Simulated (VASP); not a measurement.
# TiSe2 (P-3m1) in VASP: a series of runs

One crystal, TiSe2, is run at these levels: revPBE+D4, PBE; tasks: relaxation of cell and atoms, single point.

The COD entry that gives the cell may itself be a prediction, so a difference from it is no test against experiment.

Program: VASP 6.6.1. These are calculated values, not measurements. Logs are shortened: lines on timing, memory, paths and dates and some standing lists are left out, and cuts for length are marked.

## 1. The structure

It takes space group P-3m1 (No. 164, trigonal). Conventional cell: a = 3.536 Å, b = 3.536 Å, c = 6.004 Å, α = 90.00°, β = 90.00°, γ = 120.00°. Se (site symmetry 3m) is surrounded by 3 Ti at 2.55 Å. Ti (site symmetry -3m) is surrounded by 6 Se at 2.55 Å.

## 2. Relaxation of cell and atoms, revPBE+D4

The input, INCAR:

```
PREC     = Accurate       # precision mode
ENCUT    = 600            # plane-wave cutoff, eV
EDIFF    = 1E-7           # SCF threshold, eV
ISMEAR   = -1             # smearing method
SIGMA    = 0.05           # smearing width, eV
LREAL    = F              # projectors in reciprocal space
LASPH    = T              # aspherical terms in the spheres
NELM     = 60             # most SCF steps
ALGO     = Normal         # electronic algorithm
ISIF     = 3              # what is computed and relaxed
LWAVE    = F              # write WAVECAR
LCHARG   = F              # write CHGCAR
GGA      = RE             # functional
IVDW     = 13             # dispersion correction
IBRION   = 2              # ionic algorithm
NSW      = 40             # ionic steps
EDIFFG   = -0.01          # ionic threshold
```

The input, KPOINTS:

```
Automatic mesh
0
Gamma
  9 9 5
```

The input, POSCAR:

```
TiSe2
1.0
    3.5360000000      0.0000000000      0.0000000000
   -1.7680000000      3.0622658278      0.0000000000
    0.0000000000      0.0000000000      6.0040000000
Se Ti
2 1
Direct
    0.6666666667      0.3333333333      0.7448000000
    0.3333333333      0.6666666667      0.2552000000
    0.0000000000      0.0000000000      0.0000000000
```

Potentials or basis: VASP PAW PBE potentials, release 64 (Se, Ti_sv).

Launch:

```
$ cat potpaw_PBE.64/Se/POTCAR potpaw_PBE.64/Ti_sv/POTCAR > POTCAR
$ mpirun -np 1 vasp_std > vasp.out
```

OUTCAR:

```text
PREC = Accurate
   ENCUT = 600
   EDIFF = 1E-7
   ISMEAR = -1
   LREAL = F
   LASPH = T
   NELM = 60
   ISIF = 3
   GGA = RE
   IVDW = 13
   IBRION = 2
   NSW = 40
   EDIFFG = -0.01

 ion  position               nearest neighbor table
   1  0.667  0.333  0.745-   3 2.55   3 2.55   3 2.55
   2  0.333  0.667  0.255-   3 2.55   3 2.55   3 2.55
   3  0.000  0.000  0.000-   1 2.55   2 2.55   1 2.55   2 2.55   1 2.55   2 2.55

  LATTYP: Found a hexagonal cell.
 ALAT       =     3.5360000000
 C/A-ratio  =     1.6979638009

  Lattice vectors:

 A1 = (   3.5360000000,   0.0000000000,   0.0000000000)
 A2 = (  -1.7680000000,   3.0622658278,   0.0000000000)
 A3 = (   0.0000000000,   0.0000000000,   6.0040000000)

Analysis of symmetry for initial positions (statically):
=====================================================================
 Subroutine PRICEL returns:
 Original cell was already a primitive cell.

 Routine SETGRP: Setting up the symmetry group for a
 hexagonal supercell.

 Subroutine GETGRP returns: Found 12 space group operations
 (whereof 12 operations were pure point group operations)
 out of a pool of 24 trial point group operations.

The static configuration has the point symmetry D_3d.

Analysis of symmetry for dynamics (positions and initial velocities):
=====================================================================
 Subroutine PRICEL returns:
 Original cell was already a primitive cell.

 Routine SETGRP: Setting up the symmetry group for a
 hexagonal supercell.

 Subroutine GETGRP returns: Found 12 space group operations
 (whereof 12 operations were pure point group operations)
 out of a pool of 24 trial point group operations.

The dynamic configuration has the point symmetry D_3d.

 Subroutine INISYM returns: Found 12 space group operations
 (whereof 12 operations are pure point group operations),
 and found     1 'primitive' translations

----------------------------------------------------------------------------------------

                                     Primitive cell

  volume of cell :      65.0123

  direct lattice vectors                    reciprocal lattice vectors
     3.536000000  0.000000000  0.000000000     0.282805430  0.163277791  0.000000000
    -1.768000000  3.062265828  0.000000000     0.000000000  0.326555582  0.000000000
     0.000000000  0.000000000  6.004000000     0.000000000  0.000000000  0.166555630

  length of vectors
     3.536000000  3.536000000  6.004000000     0.326555582  0.326555582  0.166555630

  position of ions in fractional coordinates (direct lattice)
     0.666666667  0.333333333  0.744800000
     0.333333333  0.666666667  0.255200000
     0.000000000  0.000000000  0.000000000

  ion indices of the primitive-cell ions
   primitive index   ion index
                 1           1
                 2           2
                 3           3

----------------------------------------------------------------------------------------

 KPOINTS: Automatic mesh

Automatic generation of k-mesh.
 Grid dimensions read from file:
 generate k-points for:    9    9    5

 Generating k-lattice:

  Cartesian coordinates                     Fractional coordinates (reciprocal lattice)
     0.031422826  0.018141977  0.000000000     0.111111111  0.000000000  0.000000000
     0.000000000  0.036283954  0.000000000     0.000000000  0.111111111  0.000000000
     0.000000000  0.000000000  0.033311126     0.000000000  0.000000000  0.200000000

  Length of vectors
     0.036283954  0.036283954  0.033311126

  Shift w.r.t. Gamma in fractional coordinates (k-lattice)
     0.000000000  0.000000000  0.000000000

 Subroutine IBZKPT returns following result:
 ===========================================

 Found     50 irreducible k-points:

 Following reciprocal coordinates:
            Coordinates               Weight
  0.000000  0.000000  0.000000      1.000000
  0.111111 -0.000000  0.000000      6.000000
  0.222222  0.000000  0.000000      6.000000
  0.333333 -0.000000  0.000000      6.000000
  0.444444  0.000000  0.000000      6.000000
  0.111111  0.111111  0.000000      6.000000
[... 16 lines left out ...]
  0.222222  0.111111  0.200000     12.000000
 -0.111111  0.333333  0.200000     12.000000
 [... further k-points ...]
   k-points           NKPTS =     50   k-points in BZ     NKDIM =     50   number of bands    NBANDS=     16
   number of dos      NEDOS =    301   number of ions     NIONS =      3
   total plane-waves  NPLWV =  37632
   dimension x,y,z NGX =    28 NGY =   28 NGZ =   48
   dimension x,y,z NGXF=    56 NGYF=   56 NGZF=   96
   ions per type =               2   1
   NGX,Y,Z   is equivalent  to a cutoff of  13.16, 13.16, 13.29 a.u.
   NGXF,Y,Z  is equivalent  to a cutoff of  26.33, 26.33, 26.58 a.u.
 SYSTEM =  unknown system
   PREC   = accura    normal or accurate (medium, high low for compatibility)
   ISTART =      0    job   : 0-new  1-cont  2-samecut
   ICHARG =      2    charge: 1-file 2-atom 10-const
   ISPIN  =      1    spin polarized calculation?
   LNONCOLLINEAR =      F non collinear calculations
   LSORBIT =      F    spin-orbit coupling
   LASPH  =      T    aspherical Exc in radial PAW
   ENCUT  =  600.0 eV  44.10 Ry    6.64 a.u.   7.06  7.06 11.99*2*pi/ulx,y,z
   NELM   =     60;   NELMIN=  2; NELMDL= -5     # of ELM steps
   EDIFF  = 0.1E-06   stopping-criterion for ELM
   LREAL  =      F    real-space projection
   EDIFFG = -.1E-01   stopping-criterion for IOM
   NSW    =     40    number of steps for IOM
   IBRION =      2    ionic relax: 0-MD 1-quasi-New 2-CG
   NFREE  =      1    steps in history (QN), initial steepest desc. (CG)
   ISIF   =      3    stress and relaxation
   ISYM   =      2    0-nonsym 1-usesym 2-fastsym
   POTIM  = 0.5000    time-step for ionic-motion
   TEBEG  =    0.0;   TEEND  =   0.0 temperature during run
   PSTRESS=    0.0 pullay stress
   NELECT =      24.0000    total number of electrons
   NUPDOWN=      -1.0000    fix difference up-down
   EMIN   =  10.00;   EMAX   =-10.00  energy-range for DOS
   EFERMI =   0.00;   METHOD = LEGACY
   ISMEAR =    -1;   SIGMA  =   0.05  broadening in eV -4-tet -1-fermi 0-gaus
   EFERMI_NEDOS =   21; number of points for ismear=-14 and -15
   IALGO  =     38    algorithm
   IMIX   =      4    mixing-type and parameters
     AMIX     =   0.40;   BMIX     =  1.00
     AMIX_MAG =   1.60;   BMIX_MAG =  1.00
  volume/ion in A,a.u.               =      21.67       146.24
  Fermi-wavevector in a.u.,A,eV,Ry     =   1.174393  2.219280 18.765127  1.379198
  Thomas-Fermi vector in A             =   2.310790
   LORBIT       =      0    0 simple, 1 ext, 2 COOP (PROOUT), +10 PAW based schemes
   GGA     = RE    functional components
   LHFCALC =     F    Hartree Fock is set to
   AEXX    =    0.0000 exact exchange contribution
   IVDW    =    13    specifies the selected vdW correction
   LEPSILON=     F    determine dielectric tensor
   LRPA    =     F    only Hartree local field effects (RPA)
 conjugate gradient relaxation of ions
 non-spin polarized calculation
  energy-cutoff  :      600.00
  volume of cell :       65.01
 maximum number of plane-waves:      2193
   NGX = 15   NGY = 15   NGZ = 23

--------------------------------------- Ionic step        1  -------------------------------------------

 number of electron      24.0000001 magnetization

 Free energy of the ion-electron system (eV)
  ---------------------------------------------------
  ext. energy  EPLUGINS =         0.00000000
  ---------------------------------------------------
  free energy    TOTEN  =       -17.21361921 eV

  energy without entropy =      -17.20715420  energy(sigma->0) =      -17.21038670

 E-fermi :   4.8871     XC(G=0):  -9.8927

 val. band max:        4.8610910816   @ k =   0.4444   0.0000   0.4000
 cond. band min:       4.9118071127   @ k =   0.0000   0.4444   0.2000
 fundamental gap:      0.0507160311
 Fermi energy:         4.8871377278

 k-point     1 :       0.0000    0.0000    0.0000
  band No.  band energies     occupation
      1     -52.8516      2.00000
      2     -29.0237      2.00000
      3     -29.0156      2.00000
      4     -29.0156      2.00000
      5      -9.0691      2.00000
      6      -7.6418      2.00000
[... 8 lines left out ...]
     15       5.5440      0.00000
     16       8.1812      0.00000
[... 420 lines left out ...]
  band No.  band energies     occupation
      1     -52.8469      2.00000
      2     -29.0684      2.00000
      3     -29.0315      2.00000
      4     -29.0115      2.00000
      5      -8.1940      2.00000
      6      -7.4727      2.00000
[... 8 lines left out ...]
     15       6.6693      0.00000
     16       7.3739      0.00000

 [... further k-points ...]

------------------------ aborting loop because EDIFF is reached ----------------------------------------

  DFT-D4 for vdW energy calculation

  Edisp (eV):   -1.79487

  FORCE on cell =-STRESS in cart. coord.  units (eV):
  Direction    XX          YY          ZZ          XY          YZ          ZX
  --------------------------------------------------------------------------------------
  -------------------------------------------------------------------------------------
  Total      -0.61544    -0.61544    -0.19072    -0.00000    -0.00000     0.00000
  in kB     -15.16698   -15.16698    -4.70026    -0.00000    -0.00000     0.00000
  external pressure =      -11.68 kB  Pullay stress =        0.00 kB
[... 268 lines left out ...]
  energy  without entropy=      -19.0192154224  energy(sigma->0) =      -19.02245420

--------------------------------------- Ionic step        8  -------------------------------------------

 number of electron      24.0000002 magnetization

 Free energy of the ion-electron system (eV)
  ---------------------------------------------------
  ext. energy  EPLUGINS =         0.00000000
  ---------------------------------------------------
  free energy    TOTEN  =       -17.14589598 eV

  energy without entropy =      -17.13949945  energy(sigma->0) =      -17.14269772

 E-fermi :   5.3572     XC(G=0): -10.1674

 val. band max:        5.3209489487   @ k =   0.4444   0.0000   0.4000
 cond. band min:       5.3694901027   @ k =   0.0000   0.4444   0.2000
 fundamental gap:      0.0485411540
 Fermi energy:         5.3572195523

 k-point     1 :       0.0000    0.0000    0.0000
  band No.  band energies     occupation
      1     -52.2753      2.00000
      2     -28.4542      2.00000
      3     -28.4419      2.00000
      4     -28.4419      2.00000
      5      -8.7800      2.00000
      6      -7.1905      2.00000
[... 8 lines left out ...]
     15       5.9833      0.00001
     16       8.6512      0.00000
[... 420 lines left out ...]
  band No.  band energies     occupation
      1     -52.2698      2.00000
      2     -28.5021      2.00000
      3     -28.4600      2.00000
      4     -28.4402      2.00000
      5      -7.8417      2.00000
      6      -7.0177      2.00000
[... 8 lines left out ...]
     15       7.2640      0.00000
     16       7.9121      0.00000

 [... further k-points ...]

------------------------ aborting loop because EDIFF is reached ----------------------------------------

  DFT-D4 for vdW energy calculation

  Edisp (eV):   -1.88000

  FORCE on cell =-STRESS in cart. coord.  units (eV):
  Direction    XX          YY          ZZ          XY          YZ          ZX
  --------------------------------------------------------------------------------------
  -------------------------------------------------------------------------------------
  Total       0.02642     0.02642     0.02779    -0.00000    -0.00000     0.00000
  in kB       0.68204     0.68204     0.71734    -0.00000    -0.00000     0.00000
  external pressure =        0.69 kB  Pullay stress =        0.00 kB
[... 18 lines left out ...]
  FREE ENERGIE OF THE ION-ELECTRON SYSTEM (eV)
  ---------------------------------------------------
  free  energy   TOTEN  =       -19.0258961210 eV

  energy  without entropy=      -19.0194995914  energy(sigma->0) =      -19.02269786

 reached required accuracy - stopping structural energy minimisation
```

It took 2.6 min on 1 thread of Intel Xeon 6975P-C (Granite Rapids), shared host; peak memory 0.24 GiB.

What came out:

```
Free energy                            : -19.0259 eV
Relaxed volume                         : 20.69 Å³/atom
Relaxed cell                           : a = 3.493 Å, b = 3.493 Å, c = 5.873 Å, α = 90.00°, β = 90.00°, γ = 120.00°
Space group after relaxing (to 0.05 Å) : P-3m1 (No. 164)
Energy gained by relaxing              : 5.8 meV/atom
Ionic steps                            : 8
Pressure after relaxing                : 0.1 GPa
Largest force after relaxing           : 0.004 eV/Å
Band gap on the k mesh                 : none (metal or under the smearing width)
Dispersion energy per atom             : -0.627 eV
```

Forces in eV/Å, atoms in the order of the input:
```
Se   0.000  0.000 -0.004
Se   0.000  0.000  0.004
Ti   0.000  0.000  0.000
```

The path:
```
step  energy change (eV)  largest force (eV/Å)  pressure (GPa)  volume (Å³)
   1              0.0000                0.1356           -1.17        65.01
   2             -0.0074                0.2592            0.42        63.54
   3             -0.0074                0.2598            0.43        63.53
   4             -0.0121                0.0790           -0.04        63.25
   5             -0.0123                0.0399           -0.15        63.19
   6             -0.0143                0.0330           -0.11        62.93
   7             -0.0172                0.0131            0.02        62.29
   8             -0.0174                0.0044            0.07        62.06
```

Final structure:
```cif
data_structure
_symmetry_space_group_name_H-M 'P 1'
_symmetry_Int_Tables_number 1
_cell_length_a 3.4931
_cell_length_b 3.4931
_cell_length_c 5.8730
_cell_angle_alpha 90.000
_cell_angle_beta 90.000
_cell_angle_gamma 120.000
_cell_volume 62.06
loop_
_atom_site_label
_atom_site_type_symbol
_atom_site_fract_x
_atom_site_fract_y
_atom_site_fract_z
_atom_site_occupancy
Se1 Se 0.66667 0.33333 0.73578 1
Se2 Se 0.33333 0.66667 0.26422 1
Ti1 Ti 0.00000 0.00000 0.00000 1
```

Caveat: the PAW data sets were made with another functional, which shifts forces and pressure a little.

## 3. Single point, PBE

The input, INCAR:

```
ALGO     = Fast           # electronic algorithm
EDIFF    = 1E-7           # SCF threshold, eV
ENCUT    = 520            # plane-wave cutoff, eV
GGA      = PE             # functional
ISIF     = 2              # what is computed and relaxed
ISMEAR   = 0              # smearing method
LASPH    = True           # aspherical terms in the spheres
LCHARG   = False          # write CHGCAR
LREAL    = False          # projectors in reciprocal space
LWAVE    = False          # write WAVECAR
NBANDS   = 19             # bands
NELM     = 80             # most SCF steps
PREC     = Accurate       # precision mode
SIGMA    = 0.028999999999999998 # smearing width, eV
```

The input, KPOINTS:

```
k-points
0
Gamma
  9 9 5
```

POSCAR is that of step 2.

Potentials or basis: VASP PAW PBE potentials, release 64 (Se, Ti_sv).

Launch:

```
$ cat potpaw_PBE.64/Se/POTCAR potpaw_PBE.64/Ti_sv/POTCAR > POTCAR
$ mpirun -np 1 vasp_std > vasp.out
```

It took 2.3 min on 1 thread of Intel Xeon Platinum 8375C at 2.90GHz (Ice Lake), shared host; peak memory 0.22 GiB.

It converged, with:

```yaml
Free_energy: -18.1787 eV
Pressure: 1.5 GPa
Largest_force: 0.090 eV/Å
Band_gap_on_the_k_mesh: none (metal or under the smearing width)
```

Forces in eV/Å, atoms in the order of the input:
```
Se   0.000  0.000 -0.090
Se   0.000  0.000  0.090
Ti   0.000  0.000  0.000
```

Stress tensor (GPa, compression positive):
```
1.13 0.00 0.00
0.00 1.13 0.00
0.00 0.00 2.31
```

Levels at points of the mesh, in eV from the Fermi level:
| k point | band 9 | band 10 | band 11 | band 12 | band 13 | band 14 | band 15 | band 16 |
| --- | --- | --- | --- | --- | --- | --- | --- | --- |
| (0.00, 0.00, 0.00) | -2.34 | 0.15 | 0.43 | 0.43 | 0.44 | 0.44 | 0.62 | 3.28 |

Caveat: this functional lacks dispersion, which binds the layers, so the pressure and a relaxed spacing across them are unreliable.

## 4. Relaxation of cell and atoms, PBE

The input, INCAR:

```
SYSTEM = TiSe2
  ALGO = Normal
  EDIFF = 1E-6
  EDIFFG = -0.005
  ENCUT = 580
  GGA = PE
  IBRION = 2
  ISIF = 3
  ISMEAR = -1
  LASPH = .TRUE.
  LCHARG = .FALSE.
  LREAL = .FALSE.
  LWAVE = .FALSE.
  NELM = 80
  NSW = 60
  PREC = Accurate
  SIGMA = 0.05
```

The input, KPOINTS:

```
k-points
0
G
  9 9 5
  0 0 0
```

POSCAR is that of step 3.

Potentials or basis: VASP PAW PBE potentials, release 64 (Se, Ti).

Launch:

```
$ cat potpaw_PBE.64/Se/POTCAR potpaw_PBE.64/Ti/POTCAR > POTCAR
$ mpirun -np 1 vasp_std > vasp.out
```

Wall time 9.2 min (1 thread of Intel Xeon Platinum 8375C at 2.90GHz (Ice Lake), shared host); peak memory 0.24 GiB.

It converged, with:

- Free energy: -18.0745 eV
- Relaxed volume: 24.15 Å³/atom
- Relaxed cell: a = 3.530 Å, b = 3.530 Å, c = 6.714 Å, α = 90.00°, β = 90.00°, γ = 120.00°
- Space group after relaxing (to 0.05 Å): P-3m1 (No. 164)
- Energy gained by relaxing: 8.3 meV/atom
- Ionic steps: 31
- Pressure after relaxing: 0.0 GPa
- Band gap on the k mesh: none (metal or under the smearing width)

The path:
```tsv
step	energy change (eV)	largest force (eV/Å)	pressure (GPa)	volume (Å³)
1	0.0000	0.0474	1.00	65.01
2	-0.0028	0.2175	-0.73	66.29
3	-0.0038	0.1297	-0.17	65.86
4	-0.0064	0.1256	-0.06	65.97
5	-0.0103	0.1154	0.28	66.24
6	-0.0089	0.0826	1.03	66.73
7	-0.0111	0.1002	0.58	66.44
8	-0.0130	0.1162	0.39	66.85
9	-0.0167	0.1625	-0.17	68.08
10	-0.0177	0.2522	-1.14	70.57
11	-0.0184	0.2091	-0.74	69.49
12	-0.0199	0.1784	-0.62	69.70
13	-0.0232	0.0816	-0.25	70.33
14	-0.0234	0.1205	0.54	71.58
15	-0.0243	0.0273	0.18	70.99
16	-0.0243	0.0227	0.15	70.96
17	-0.0245	0.0165	0.11	71.14
18	-0.0246	0.0012	-0.06	71.68
19	-0.0246	0.0015	-0.09	71.80
20	-0.0246	0.0080	-0.17	72.04
21	-0.0246	0.0028	-0.13	71.88
22	-0.0246	0.0017	-0.11	71.82
23	-0.0247	0.0003	-0.07	72.01
24	-0.0248	0.0085	0.01	72.50
25	-0.0248	0.0087	0.01	72.48
26	-0.0248	0.0053	-0.03	72.24
27	-0.0248	0.0074	0.00	72.43
28	-0.0248	0.0079	0.01	72.46
29	-0.0249	0.0014	-0.03	72.48
30	-0.0249	0.0003	-0.03	72.48
31	-0.0249	0.0002	0.00	72.45
```

Final structure:
```
CELL_PARAMETERS angstrom
3.52991 0.00000 0.00000
-1.76496 3.05699 0.00000
0.00000 0.00000 6.71371
ATOMIC_POSITIONS crystal
Se 0.66667 0.33333 0.76928
Se 0.33333 0.66667 0.23072
Ti 0.00000 0.00000 0.00000
```

Levels at points of the mesh, in eV from the Fermi level:
```csv
k point,band 6,band 7,band 8,band 9,band 10,band 11
"(0.00, 0.00, 0.00)",-0.49,0.50,0.50,0.61,0.61,0.68
```

Caveat: this functional lacks dispersion, which binds the layers, so the pressure and a relaxed spacing across them are unreliable; the volume moved by +11 % from the deposited cell, more than functionals usually miss. PBE usually gives volumes a little too large and moduli too small.

## 5. The runs side by side

```tsv
task	level	potentials or basis	cell	cutoff (eV)	smearing	gap on the mesh (eV)	pressure (GPa)	relaxed volume (Å³/atom)
relaxation of cell and atoms	revPBE+D4	VASP PAW PBE potentials, release 64 (Se, Ti_sv)	relaxed	600	fermi-dirac 0.05 eV	none	0.1	20.69
single point	PBE	VASP PAW PBE potentials, release 64 (Se, Ti_sv)	as given	520	gaussian 0.029 eV	none	1.5	-
relaxation of cell and atoms	PBE	VASP PAW PBE potentials, release 64 (Se, Ti)	relaxed	580	fermi-dirac 0.05 eV	none	0.0	24.15
```

Alike in all rows: no spin polarisation; k mesh 9 × 9 × 5.

Caveats: this functional lacks dispersion, which binds the layers, so the pressure and a relaxed spacing across them are unreliable (some runs); the PAW data sets were made with another functional, which shifts forces and pressure a little (some runs); the volume moved by +11 % from the deposited cell, more than functionals usually miss (some runs).

Total energies depend on the potentials used, so only differences within one code and one set of settings carry meaning.
